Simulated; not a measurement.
# HgF: all-electron results

```
Hg F
1.0
    -1.83000    1.83000    5.45000
     1.83000   -1.83000    5.45000
     1.83000    1.83000   -5.45000
Hg F
2 2
Direct
  0.11100 0.11100 0.00000
  0.88900 0.88900 0.00000
  0.32300 0.32300 0.00000
  0.67700 0.67700 0.00000
```

Atoms are numbered in the order listed.

The cell comes from COD entry 9008977, which wasn't checked; take it as a given geometry.

Spin–orbit coupling is left out, though it moves levels of the heavy atoms by tenths of an eV or more.

All numbers are computed: DFT, PBEsol, all-electron LAPW, scalar-relativistic; DFT, PBEsol, PAW with the program's default frozen-core files, scalar-relativistic.

For LAPW: a Γ-centred 10×10×10 k mesh, Fermi–Dirac smearing of 0.02 eV, basis error target 1 meV/atom, no spin polarisation. PAW takes a cutoff of 420 eV at this cell (files made with PBE, cores remade for this functional). The runs share mesh, smearing and spin set-up. Values come from LAPW unless marked.

| Item | Value |
| --- | --- |
| Stress xx, yy, zz (compression positive) | -1.55, -1.55, 1.53 GPa |
| Band gap | 1.31 eV, indirect from the line P (0.25, 0.25, 0.25)–N (0, 0.5, 0) to M (0.5, 0.5, -0.5) |
| Smallest direct gap on the path | 2.18 eV |
| Pressure at this cell | -0.52 GPa |
| Volume per atom | 18.25 Å³ |

Problem. Largest force: what does the calculation give?

Solution. 2.510 eV/Å on Hg1.

Problem. Give the computed value. Löwdin charges (with 0.30 e of the cell spilling out of the atomic basis, so their sizes and signs hang on that basis).

Solution. Hg1 0.85, F3 -0.69 e.

Problem. Predict this quantity. Bader charges (from the PAW run).

Solution. Hg1 +0.69, F3 -0.69 e.

Timing: of two timed runs behind this (inputs of 4 atoms), the shorter took 40 s of wall time and the longer 5.8 min, on one thread of Arm Neoverse V2. Launch command: `dft run input.yaml --threads 1 --pin off --max-ram 4096MiB --backend cpu --events-out ev --progress --plain --runs-dir out`. The hosts were shared, so the times are rough. The program was a development build.
